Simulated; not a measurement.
# MoP: elastic constants

Aim: for MoP, get the elastic tensor.

Program: an electronic-structure code. Level of theory: DFT r2SCAN, scalar-relativistic, plane waves, PAW. These are calculated values, not measurements.

1 further run of the same task is left out (set aside as unsound or not needed).

**What was measured.**

“Extremely high conductivity observed in the triple point topological metal MoP”, 2019, pmc:6554310 reports, for a bulk crystal of MoP: debye temperature 573 K.

How close the calculation comes is told below.

### Step 1. The structure to begin with

Symmetry: P-6m2, No. 187, hexagonal system. Conventional cell: a = 3.238 Å, b = 3.238 Å, c = 3.179 Å, α = 90.00°, β = 90.00°, γ = 120.00°. Mo (site symmetry -6m2) is surrounded by 6 P at 2.45 Å. Around P (site symmetry -6m2) lie 6 Mo at 2.45 Å.

Coordinates:

```cif
data_structure
_symmetry_space_group_name_H-M 'P-6m2'
_symmetry_Int_Tables_number 187
_cell_length_a 3.2382
_cell_length_b 3.2382
_cell_length_c 3.1792
_cell_angle_alpha 90.000
_cell_angle_beta 90.000
_cell_angle_gamma 120.000
_cell_volume 28.87
loop_
_atom_site_label
_atom_site_type_symbol
_atom_site_symmetry_multiplicity
_atom_site_Wyckoff_symbol
_atom_site_fract_x
_atom_site_fract_y
_atom_site_fract_z
_atom_site_occupancy
Mo1 Mo 1 a 0.00000 0.00000 0.00000 1
P1 P 1 d 0.33333 0.66667 0.50000 1
```

This cell was relaxed beforehand with the same method: volume 14.44 Å³/atom, gap on the mesh none (metal).

### Step 2. Elastic constants, atoms relaxed

Contents of input.yaml:

```yaml
crystal:
  lattice:
    - [3.2382391391, 0.0, 0.0]
    - [-1.6191195696, 2.804397358, 0.0]
    - [0.0, 0.0, 3.179184171]
  atoms:
    - { symbol: Mo, position: [0.0, 0.0, 0.0] }
    - { symbol: P, position: [0.3333333333, 0.6666666667, 0.5] }
basis:
  ecutwfc: 500
kpoints:
  mp_grid: { grid: [15, 15, 14] }
hamiltonian:
  xc: r2scan
scf:
  occupations: { method: fermi_dirac, width: 0.15 }
output:
  forces: true
  stress: true
  eigenvalues: true
elastic:
  mode: relaxed_ion
  amplitude: 0.005
```

Started as:

```
$ dft run input.yaml --threads 1 --pin off --max-ram 2560MiB --backend cpu --events-out ev --progress --plain --runs-dir out
```

The program printed:

```text
Warning: RAYON_NUM_THREADS=1 ignored (pool sized by the plan → 1); use --threads N
band count auto-derived: 15 (N_el = 19.0; filled up to band 10; 14 by the electrons, moments and atoms)
Engine: dft, x86_64-unknown-linux-gnu
Pseudopotentials: kind: paw
Pseudopotential: Mo, paw, valence charge 14, recommended cutoff 500 eV (meta_gga), Mo.paw
Pseudopotential: P, paw, valence charge 5, recommended cutoff 500 eV (meta_gga), P.paw
Functional definition: r2SCAN
  parameter k0 = 0.174
  parameter k1 = 0.065
  parameter a1 = 4.9479
  exchange = r2scan_x(k0 = k0, k1 = k1, a1 = a1)
  correlation = r2scan_c
Crystal: 2 atoms, lattice volume = 28.871 Å³
Basis set: ecut = 500 eV, 737 PW (Γ), exchange–correlation on 96×96×96 points (64 copies of the dense FFT grid, shifted against one another)
Bands: 15, of which v1, the nominal top of the filled ones, is band 10 counted from 1 (9 counted from 0)
Symmetry: 12 space group operations
Space group: P-6m2 (ITA 187), of the structure as read, at distance tolerance 3.1e-5 Å
k-points: 216 of 3150 (time reversal used)
Non-local potential: Mo, projectors of the file, l = 0: 3, l = 1: 2, l = 2: 2, l = 3: 1
Non-local potential: P, projectors of the file, l = 0: 2, l = 1: 2, l = 2: 2
PAW form: soft (Blöchl's): semilocal exchange-correlation on the pseudo side does not see the compensation charge
PAW frozen core: Mo, regenerated for the run's functional (the file was generated under x = pbe(κ = 0.804, μ = 0.2195149727645171), c = pbe(β = 0.06672455060314922))
PAW frozen core: P, regenerated for the run's functional (the file was generated under x = pbe(κ = 0.804, μ = 0.2195149727645171), c = pbe(β = 0.06672455060314922))
PAW one-centre angular grid: Mo, 590 points (default); XC on 160 Gauss nodes
PAW one-centre angular grid: P, 302 points (default); XC on 160 Gauss nodes
Initial density: superposition of atomic densities (neutral atoms: chi_scale 0, normalization atom), corrected by the library's trained network
Initial wavefunctions: pseudopotential atomic-orbital guess
Functional: x = r2scan, c = r2scan; τ floored in thin density (d = 2e-4 eV/Å³)
SCF iter   1: F=—  HF=-5728.169689 eV  |F-HF|=—  |Δ(HF+E_count)|=         —  Δρ=9.74e-3  dr2=1.56e-2  dr2_τ=2.74e-2  ethr=1.77e-3  ⟨swp⟩=5.6  Hψ=19405  notcnv=0
preconditioner: auto → none  [metal: Δε(μ)=0.023 eV  Ē_g=10.292 eV  σ=0.150 eV  W_gap=0.04  n_scr=8 (ndim 8)  ℏωp=22.9 eV  f_vac=0.000  D(μ)=0.77/eV (n_scr^D=2)  sad-step TF]
SCF iter   2: F=—  HF=-5728.206247 eV  |F-HF|=—  |Δ(HF+E_count)|=   3.66e-2  Δρ=5.81e-3  dr2=4.03e-3  dr2_τ=3.64e-4  ethr=8.21e-5  ⟨swp⟩=2.0  Hψ=6873  notcnv=0
SCF iter   3: F=—  HF=-5728.209584 eV  |F-HF|=—  |Δ(HF+E_count)|=   3.34e-3  Δρ=1.73e-3  dr2=1.36e-3  dr2_τ=1.15e-4  ethr=2.12e-5  ⟨swp⟩=2.1  Hψ=4617  notcnv=0
SCF iter   4: F=—  HF=-5728.209374 eV  |F-HF|=—  |Δ(HF+E_count)|=   2.09e-4  Δρ=5.61e-4  dr2=1.11e-4  dr2_τ=1.29e-5  ethr=7.15e-6  ⟨swp⟩=2.7  Hψ=4981  notcnv=0
SCF iter   5: F=—  HF=-5728.209375 eV  |F-HF|=—  |Δ(HF+E_count)|=   3.11e-7  Δρ=1.64e-4  dr2=5.75e-6  dr2_τ=2.38e-7  ethr=5.87e-7  ⟨swp⟩=2.5  Hψ=4508  notcnv=0
SCF iter   6: F=—  HF=-5728.209379 eV  |F-HF|=—  |Δ(HF+E_count)|=   4.06e-6  Δρ=2.29e-5  dr2=6.52e-8  dr2_τ=1.26e-8  ethr=3.03e-8  ⟨swp⟩=2.1  Hψ=4651  notcnv=0
SCF iter   7: F=—  HF=-5728.209378 eV  |F-HF|=—  |Δ(HF+E_count)|=   5.44e-7  Δρ=4.27e-6  dr2=1.60e-9  dr2_τ=1.47e-9  ethr=3.43e-10  ⟨swp⟩=2.0  Hψ=5426  notcnv=0
SCF iter   8: F=—  HF=-5728.209378 eV  |F-HF|=—  |Δ(HF+E_count)|=   3.23e-9  Δρ=9.29e-7  dr2=1.20e-10  dr2_τ=4.28e-11  ethr=8.40e-12  ⟨swp⟩=2.0  Hψ=5332  notcnv=0
SCF iter   9: F=—  HF=-5728.209378 eV  |F-HF|=—  |Δ(HF+E_count)|=  1.83e-10  Δρ=1.31e-7  dr2=2.61e-12  dr2_τ=3.40e-12  ethr=6.29e-13 (applied; sched 1.00e-12)  ⟨swp⟩=2.6  Hψ=5349  notcnv=0
SCF iter  10: F=—  HF=-5728.209378 eV  |F-HF|=—  |Δ(HF+E_count)|=  5.46e-12  Δρ=3.07e-8  dr2=2.34e-13  dr2_τ=4.71e-14  ethr=1.38e-14 (applied; sched 1.00e-12)  ⟨swp⟩=2.0  Hψ=5339  notcnv=0
SCF iter  11: F=-5728.209378 eV  HF=-5728.209378 eV  |F-HF|=1.82e-12  |Δ(HF+E_count)|=  9.09e-13  Δρ=4.45e-9  dr2=2.73e-15  dr2_τ=9.55e-16  ethr=1.00e-12  ⟨swp⟩=4.3  Hψ=10042  notcnv=0
SCF 1 converged in 11 iterations: F = -5728.209378 eV  dr2 = 2.73e-15
Initial density: handed on by an earlier stage of this run
Initial wavefunctions: those handed on with the density
iter 1 solved again at ethr=1.00e-12 eV; its pass at ethr=3.10e-3 eV (dr2=6.15e-15 eV) is discarded
SCF iter   1: F=—  HF=-5728.209378 eV  |F-HF|=—  |Δ(HF+E_count)|=         —  Δρ=4.45e-9  dr2=2.74e-15  dr2_τ=9.51e-16  ethr=1.00e-12  ⟨swp⟩=2.4  Hψ=19820  notcnv=0
preconditioner: auto → none  [metal: Δε(μ)=0.023 eV  Ē_g=10.270 eV  σ=0.150 eV  W_gap=0.04  n_scr=8 (ndim 8)  ℏωp=22.9 eV  f_vac=0.000  D(μ)=0.77/eV (n_scr^D=2)]
SCF iter   2: F=-5728.209378 eV  HF=-5728.209378 eV  |F-HF|=2.73e-12  |Δ(HF+E_count)|=  9.09e-13  Δρ=2.50e-9  dr2=8.30e-16  dr2_τ=3.67e-17  ethr=1.00e-12  ⟨swp⟩=4.1  Hψ=9758  notcnv=0
SCF 2 converged in 2 iterations: F = -5728.209378 eV  dr2 = 8.30e-16
Crystal: 2 atoms, lattice volume = 28.582 Å³
Basis set: ecut = 500 eV, 721 PW (Γ), exchange–correlation on 96×96×96 points (64 copies of the dense FFT grid, shifted against one another)
Symmetry: 4 space group operations
k-points: 512 of 3150 (time reversal used)
Initial wavefunctions: pseudopotential atomic-orbital guess (no wavefunctions were taken with the density)
iter 1 solved again at ethr=4.44e-4 eV; its pass at ethr=3.10e-3 eV (dr2=8.43e-2 eV) is discarded
SCF iter   1: F=—  HF=-5728.233532 eV  |F-HF|=—  |Δ(HF+E_count)|=         —  Δρ=1.81e-2  dr2=8.56e-2  dr2_τ=4.37e-3  ethr=4.44e-4  ⟨swp⟩=1.0  Hψ=57292  notcnv=0
preconditioner: auto → none  [metal: Δε(μ)=0.023 eV  Ē_g=10.391 eV  σ=0.150 eV  W_gap=0.04  n_scr=8 (ndim 8)  ℏωp=23.0 eV  f_vac=0.000  D(μ)=0.76/eV (n_scr^D=2)]
SCF iter   2: F=—  HF=-5728.212262 eV  |F-HF|=—  |Δ(HF+E_count)|=   2.13e-2  Δρ=8.14e-3  dr2=2.99e-2  dr2_τ=5.57e-3  ethr=4.44e-4  ⟨swp⟩=2.1  Hψ=14440  notcnv=0
SCF iter   3: F=—  HF=-5728.206197 eV  |F-HF|=—  |Δ(HF+E_count)|=   6.06e-3  Δρ=3.08e-3  dr2=1.94e-3  dr2_τ=4.59e-4  ethr=1.57e-4  ⟨swp⟩=2.1  Hψ=10283  notcnv=0
SCF iter   4: F=—  HF=-5728.205860 eV  |F-HF|=—  |Δ(HF+E_count)|=   3.37e-4  Δρ=8.37e-4  dr2=8.46e-5  dr2_τ=9.54e-6  ethr=1.02e-5  ⟨swp⟩=2.5  Hψ=13791  notcnv=0
SCF iter   5: F=—  HF=-5728.205886 eV  |F-HF|=—  |Δ(HF+E_count)|=   2.55e-5  Δρ=1.15e-4  dr2=1.47e-6  dr2_τ=4.96e-7  ethr=4.45e-7  ⟨swp⟩=2.0  Hψ=12431  notcnv=0
SCF iter   6: F=—  HF=-5728.205887 eV  |F-HF|=—  |Δ(HF+E_count)|=   1.55e-6  Δρ=1.73e-5  dr2=4.00e-8  dr2_τ=1.37e-8  ethr=7.72e-9  ⟨swp⟩=2.1  Hψ=12278  notcnv=0
SCF iter   7: F=—  HF=-5728.205887 eV  |F-HF|=—  |Δ(HF+E_count)|=   3.43e-8  Δρ=3.64e-6  dr2=1.46e-9  dr2_τ=3.67e-10  ethr=2.11e-10  ⟨swp⟩=2.1  Hψ=11686  notcnv=0
SCF iter   8: F=—  HF=-5728.205887 eV  |F-HF|=—  |Δ(HF+E_count)|=   1.26e-9  Δρ=6.27e-7  dr2=7.59e-11  dr2_τ=1.94e-11  ethr=7.70e-12  ⟨swp⟩=2.1  Hψ=11642  notcnv=0
SCF iter   9: F=—  HF=-5728.205887 eV  |F-HF|=—  |Δ(HF+E_count)|=  4.27e-11  Δρ=1.30e-7  dr2=2.50e-12  dr2_τ=2.32e-13  ethr=4.00e-13 (applied; sched 1.00e-12)  ⟨swp⟩=2.3  Hψ=11892  notcnv=0
SCF iter  10: F=—  HF=-5728.205887 eV  |F-HF|=—  |Δ(HF+E_count)|=  1.82e-12  Δρ=2.61e-8  dr2=1.07e-13  dr2_τ=4.08e-14  ethr=1.32e-14 (applied; sched 1.00e-12)  ⟨swp⟩=2.3  Hψ=11829  notcnv=0
SCF iter  11: F=-5728.205887 eV  HF=-5728.205887 eV  |F-HF|=0.00e0  |Δ(HF+E_count)|=    0.00e0  Δρ=4.12e-9  dr2=3.21e-15  dr2_τ=5.67e-16  ethr=1.00e-12  ⟨swp⟩=4.0  Hψ=24002  notcnv=0
SCF 3 converged in 11 iterations: F = -5728.205887 eV  dr2 = 3.21e-15
relax step   1: F+E_penalty+E_count = -5728.20588733 eV  Δ(F+E_penalty+E_count) = +0.000e0 eV  max|allowed force component| = 7.343e-2 eV/Å  Δτ_max = 0.0000 Å  (11 SCF iters, accepted)
[... from here on, the SCF cycles and remarks between the steps are left out ...]
relax step   2: F+E_penalty+E_count = -5728.20607063 eV  Δ(F+E_penalty+E_count) = -1.833e-4 eV  max|allowed force component| = 6.217e-3 eV/Å  Δτ_max = 0.0023 Å  (9 SCF iters, accepted)
relax step   3: F+E_penalty+E_count = -5728.20607195 eV  Δ(F+E_penalty+E_count) = -1.318e-6 eV  max|allowed force component| = 2.001e-5 eV/Å  Δτ_max = 0.0002 Å  (8 SCF iters, accepted)
relax step   1: F+E_penalty+E_count = -5728.20851409 eV  Δ(F+E_penalty+E_count) = +0.000e0 eV  max|allowed force component| = 3.596e-2 eV/Å  Δτ_max = 0.0000 Å  (10 SCF iters, accepted)
relax step   2: F+E_penalty+E_count = -5728.20855873 eV  Δ(F+E_penalty+E_count) = -4.465e-5 eV  max|allowed force component| = 4.172e-4 eV/Å  Δτ_max = 0.0012 Å  (9 SCF iters, accepted)
relax step   3: F+E_penalty+E_count = -5728.20855874 eV  Δ(F+E_penalty+E_count) = -5.993e-9 eV  max|allowed force component| = 7.788e-7 eV/Å  Δτ_max = 0.0000 Å  (6 SCF iters, accepted)
relax step   1: F+E_penalty+E_count = -5728.20853821 eV  Δ(F+E_penalty+E_count) = +0.000e0 eV  max|allowed force component| = 3.449e-2 eV/Å  Δτ_max = 0.0000 Å  (10 SCF iters, accepted)
relax step   2: F+E_penalty+E_count = -5728.20857994 eV  Δ(F+E_penalty+E_count) = -4.173e-5 eV  max|allowed force component| = 6.585e-4 eV/Å  Δτ_max = 0.0012 Å  (9 SCF iters, accepted)
relax step   3: F+E_penalty+E_count = -5728.20857996 eV  Δ(F+E_penalty+E_count) = -1.525e-8 eV  max|allowed force component| = 8.369e-7 eV/Å  Δτ_max = 0.0000 Å  (6 SCF iters, accepted)
relax step   1: F+E_penalty+E_count = -5728.20605868 eV  Δ(F+E_penalty+E_count) = +0.000e0 eV  max|allowed force component| = 6.753e-2 eV/Å  Δτ_max = 0.0000 Å  (10 SCF iters, accepted)
relax step   2: F+E_penalty+E_count = -5728.20622005 eV  Δ(F+E_penalty+E_count) = -1.614e-4 eV  max|allowed force component| = 5.043e-4 eV/Å  Δτ_max = 0.0024 Å  (9 SCF iters, accepted)
relax step   3: F+E_penalty+E_count = -5728.20622006 eV  Δ(F+E_penalty+E_count) = -9.031e-9 eV  max|allowed force component| = 1.332e-6 eV/Å  Δτ_max = 0.0000 Å  (6 SCF iters, accepted)
relax step   1: F+E_penalty+E_count = -5728.20779719 eV  Δ(F+E_penalty+E_count) = +0.000e0 eV  max|allowed force component| = 3.056e-3 eV/Å  Δτ_max = 0.0000 Å  (11 SCF iters, accepted)
relax step   2: F+E_penalty+E_count = -5728.20779751 eV  Δ(F+E_penalty+E_count) = -3.231e-7 eV  max|allowed force component| = 2.475e-4 eV/Å  Δτ_max = 0.0001 Å  (7 SCF iters, accepted)
relax step   3: F+E_penalty+E_count = -5728.20779751 eV  Δ(F+E_penalty+E_count) = -2.257e-9 eV  max|allowed force component| = 1.697e-5 eV/Å  Δτ_max = 0.0000 Å  (6 SCF iters, accepted)
relax step   1: F+E_penalty+E_count = -5728.20898352 eV  Δ(F+E_penalty+E_count) = +0.000e0 eV  max|allowed force component| = 7.639e-4 eV/Å  Δτ_max = 0.0000 Å  (10 SCF iters, accepted)
relax step   2: F+E_penalty+E_count = -5728.20898354 eV  Δ(F+E_penalty+E_count) = -2.025e-8 eV  max|allowed force component| = 4.535e-5 eV/Å  Δτ_max = 0.0000 Å  (5 SCF iters, accepted)
relax step   1: F+E_penalty+E_count = -5728.20898352 eV  Δ(F+E_penalty+E_count) = +0.000e0 eV  max|allowed force component| = 7.639e-4 eV/Å  Δτ_max = 0.0000 Å  (10 SCF iters, accepted)
relax step   2: F+E_penalty+E_count = -5728.20898354 eV  Δ(F+E_penalty+E_count) = -2.018e-8 eV  max|allowed force component| = 6.137e-5 eV/Å  Δτ_max = 0.0000 Å  (5 SCF iters, accepted)
relax step   3: F+E_penalty+E_count = -5728.20898354 eV  Δ(F+E_penalty+E_count) = -1.364e-10 eV  max|allowed force component| = 3.969e-6 eV/Å  Δτ_max = 0.0000 Å  (4 SCF iters, accepted)
relax step   1: F+E_penalty+E_count = -5728.20779719 eV  Δ(F+E_penalty+E_count) = +0.000e0 eV  max|allowed force component| = 3.056e-3 eV/Å  Δτ_max = 0.0000 Å  (11 SCF iters, accepted)
relax step   2: F+E_penalty+E_count = -5728.20779751 eV  Δ(F+E_penalty+E_count) = -3.231e-7 eV  max|allowed force component| = 2.475e-4 eV/Å  Δτ_max = 0.0001 Å  (7 SCF iters, accepted)
relax step   3: F+E_penalty+E_count = -5728.20779751 eV  Δ(F+E_penalty+E_count) = -2.257e-9 eV  max|allowed force component| = 1.697e-5 eV/Å  Δτ_max = 0.0000 Å  (6 SCF iters, accepted)
iter 1 solved again at ethr=1.00e-12 eV; its pass at ethr=3.10e-3 eV (dr2=6.53e-15 eV) is discarded
SCF iter   1: F=—  HF=-5728.207798 eV  |F-HF|=—  |Δ(HF+E_count)|=         —  Δρ=7.21e-9  dr2=4.97e-15  dr2_τ=8.34e-16  ethr=1.00e-12  ⟨swp⟩=2.5  Hψ=77763  notcnv=0
SCF iter   2: F=-5728.207798 eV  HF=-5728.207798 eV  |F-HF|=0.00e0  |Δ(HF+E_count)|=  1.82e-12  Δρ=3.99e-9  dr2=1.45e-15  dr2_τ=1.55e-16  ethr=1.00e-12  ⟨swp⟩=4.1  Hψ=38224  notcnv=0
SCF 37 converged in 2 iterations: F = -5728.207798 eV  dr2 = 1.45e-15
SCF converged after 2 iterations
Free energy (F): -5728.209378 eV
Harris-Foulkes:  -5728.209378 eV  (|F-HF|=2.73e-12)
Internal energy: -5728.152617 eV  (E = F + TS)
E sigma→0 (E₀):  -5728.180998 eV
Entropy (-TS):   -0.056761 eV (-28.381 meV/atom)
Fermi energy:    17.143504 eV
--- Per-component energies (eV) ---
  E_band       = -78.985476
  E_kinetic    = 516.213317
  E_local      = -1027.889352  (includes V_loc(G=0)·N_el)
  E_nonlocal   = 175.442988
  E_hartree    = 357.390176
  E_xc         = -239.304431
  E_vxc        = -324.929149  (∫ρ·V_xc dr)
  E_paw        = -3793.296520  (= ΣΔE_a)
  E_vpaw       = -152.697161  (= ΣTr[D̂ρ^β])
  E_aug_tail   = 0.000004  (compensation charges beyond the density's cutoff)
  E_vtau       = 20.093525  (kinetic-family band-sum trace: ∫τ·v_τ [+ j·A + Jᵃ·Aᵃ] dr)
  E_ewald      = -1716.396753
  E_core_change = -0.312046  (= ΣΔE_core)
  E_smearing   = -0.056761  (= −TS)
  E_closure    = 0.000000  (closes the sum)
  Σ components = -5728.209378   (vs F -5728.209378, Δ=0.00e0)
--- Forces (eV/Å), atoms counted from 1 ---
  atom   1  Mo    -0.00000000    -0.00000000     0.00000000
  atom   2  P      0.00000000    -0.00000000     0.00000000
  max |Σ_I F_I| component: 2.96e-16 eV/Å
--- Stress (GPa, compression-positive) ---
        0.002086       0.000000       0.000000
        0.000000       0.002086      -0.000000
        0.000000      -0.000000       0.004639
  P = ⅓ Tr σ = 0.0029 GPa (0.029 kbar)
--- Band table (eV; the first three rows and the last of 216) ---
  k-point 0: bands = ["-46.0281", "-19.4273", "-19.2377", "-19.2377", "2.5510", "12.9016", "13.6151", "13.6151", "16.4405", "17.3966", "17.3966", "21.4698", "21.4698", "23.1148", "26.4680"]
  k-point 1: bands = ["-46.0269", "-19.4438", "-19.2362", "-19.2362", "2.6392", "12.7865", "13.6561", "13.6561", "16.4078", "17.1683", "17.1683", "21.6568", "21.6568", "23.1860", "26.3598"]
  k-point 2: bands = ["-46.0238", "-19.4896", "-19.2321", "-19.2321", "2.8977", "12.3964", "13.7728", "13.7728", "16.4395", "16.6496", "16.6496", "21.9241", "21.9241", "23.3860", "26.3302"]
  k-point 215: bands = ["-45.9680", "-19.6589", "-19.4539", "-19.4235", "5.7711", "9.9647", "11.1139", "13.7026", "15.7987", "18.8796", "20.6137", "21.5192", "21.7317", "22.2383", "22.9224"]
--- Elastic constants: 3 strain directions × 4 members + reference (group order 12) ---
  dense FFT box of the reference and of every strained cell: 24×24×24
  strains applied: 11, 33, 23; error gains: componentwise 1.00 (the most a stress slope's error grows in a printed constant), spectral 1.41 (1 for all six strains in a standard setting)
  C = ∂σ_k/∂η_j (tension-positive GPa; Voigt order 11 22 33 23 13 12):
       358.720    123.465    153.489      0.000     -0.000     -0.000
       123.465    358.720    153.489      0.000     -0.000      0.000
       153.491    153.491    507.952      0.000     -0.000     -0.000
        -0.000      0.000     -0.000    175.512     -0.000     -0.000
        -0.000      0.000      0.000     -0.000    175.512     -0.000
        -0.000      0.000      0.000      0.000     -0.000    117.628
  reference stress σ⁰ (GPa):     -0.002     -0.002     -0.005      0.000     -0.000      0.000
  C* (energy form; C + prestress term) asymmetry max|C*_kj − C*_jk| = 8.243e-5 GPa — a small one proves nothing (zero by symmetry where the batch's group is 432, −43m or m−3m); a large one is finite-difference/SCF noise where every solve meets its electron count
  moduli (Voigt/Reuss/Hill, GPa): K = 231.81/223.73/227.77   G = 146.73/141.13/143.93   E = 356.66   ν = 0.239
  mechanically stable: yes (min eigenvalue of sym C = 117.63 GPa)
  harmonic check of the ions' relaxations: strain 23: 1 pair too noisy to judge
  the stresses are not corrected for the forces that the relaxations left standing (`elastic.f_tol`)
  strain η (Voigt 11):  stress-route row diagonal C_11 = 358.72 GPa, energy-path curvature d²(F+E_count+ΔE)/dδ²/Ω₀ = 358.71 GPa
    cells at ±δ against ±2δ: C11 358.76 and 358.88 GPa, apart by 0.03 % of the column's largest entry
         δ    σ_11 (GPa)             F (eV)   n_scf  n_hpsi   n_pw
    -1.000e-2      -3.7076       -5728.2060719       2   73469    746   relax 3 steps, max|allowed force component| 2.00e-5 eV/Å
    -5.000e-3      -1.8250       -5728.2085587       2   73762    746   relax 3 steps, max|allowed force component| 7.79e-7 eV/Å
     5.000e-3       1.7626       -5728.2085800       2   74080    762   relax 3 steps, max|allowed force component| 8.37e-7 eV/Å
     1.000e-2       3.4701       -5728.2062201       2   73731    766   relax 3 steps, max|allowed force component| 1.33e-6 eV/Å
  strain η (Voigt 33):  stress-route row diagonal C_33 = 507.95 GPa, energy-path curvature d²(F+E_count+ΔE)/dδ²/Ω₀ = 507.96 GPa
    cells at ±δ against ±2δ: C13 153.53 and 153.66 GPa, apart by 0.03 % of the column's largest entry
         δ    σ_33 (GPa)             F (eV)   n_scf  n_hpsi   n_pw
    -1.000e-2      -5.2314       -5728.2047065       9   70246    736   relax 0 steps, max|allowed force component| 2.78e-17 eV/Å
    -5.000e-3      -2.5811       -5728.2082204       5   57085    744   relax 0 steps, max|allowed force component| 9.25e-18 eV/Å
     5.000e-3       2.4988       -5728.2082507       6   65366    756   relax 0 steps, max|allowed force component| 4.63e-17 eV/Å
     1.000e-2       4.9304       -5728.2048985       8   59844    762   relax 0 steps, max|allowed force component| 2.78e-17 eV/Å
  strain η (Voigt 23):  stress-route row diagonal C_44 = 175.51 GPa, energy-path curvature d²(F+E_count+ΔE)/dδ²/Ω₀ = 175.51 GPa
    cells at ±δ against ±2δ: C44 175.50 and 175.45 GPa, apart by 0.03 % of the column's largest entry
         δ    σ_23 (GPa)             F (eV)   n_scf  n_hpsi   n_pw
    -1.000e-2      -1.7545       -5728.2077975       2  121886    750   relax 3 steps, max|allowed force component| 1.70e-5 eV/Å
    -5.000e-3      -0.8775       -5728.2089835       2  122580    752   relax 2 steps, max|allowed force component| 4.53e-5 eV/Å
     5.000e-3       0.8775       -5728.2089835       2  121858    752   relax 3 steps, max|allowed force component| 3.97e-6 eV/Å
     1.000e-2       1.7545       -5728.2077975       2  121848    750   relax 3 steps, max|allowed force component| 1.70e-5 eV/Å
```

Run time: 27 min. Hardware: 1 thread of Intel Xeon at 2.70GHz, shared host; peak memory 0.91 GiB.

Derived from the tensor and the density, 7.300 g/cm³, with v_l = √((B+4G/3)/ρ), v_t = √(G/ρ), v_m = [(2/v_t³+1/v_l³)/3]^(−1/3) and Θ = (ħ/k_B)·v_m·(6π²n/V)^(1/3):

| quantity | value |
| --- | --- |
| bulk modulus B | 227.8 GPa |
| shear modulus G | 143.9 GPa |
| B/G | 1.58 |
| universal anisotropy index | 0.23 |
| sound speeds v_l, v_t | 7582, 4440 m/s |
| Debye temperature Θ | 602 K |

Young's modulus by Cartesian direction:

```
direction  E (GPa)
(1, 0, 0)      293
(0, 1, 0)      293
(0, 0, 1)      410
(1, 1, 0)      293
(1, 0, 1)      400
(0, 1, 1)      400
(1, 1, 1)      369
```

### Step 3. Summary of results

```
                    quantity              value
 C11, C12, C44 (relaxed-ion)  359, 123, 176 GPa
 C33, C13, C66 (relaxed-ion)  508, 153, 118 GPa
B, G, E (Hill) (relaxed-ion)  228, 144, 357 GPa
 Poisson ratio (relaxed-ion)               0.24
           Debye temperature              602 K
```

It is stable against strain: the least eigenvalue of C is 118 GPa. B/G = 1.58 lies under 1.75, which by Pugh's rule of thumb suggests brittle behaviour; Young's modulus ranges from about 293 to 424 GPa with direction. Measured Debye temperature of MoP: 573 K (“Extremely high conductivity observed in the triple point topological metal MoP”, 2019, pmc:6554310). This calculation gives 602 K (+5.1 %).
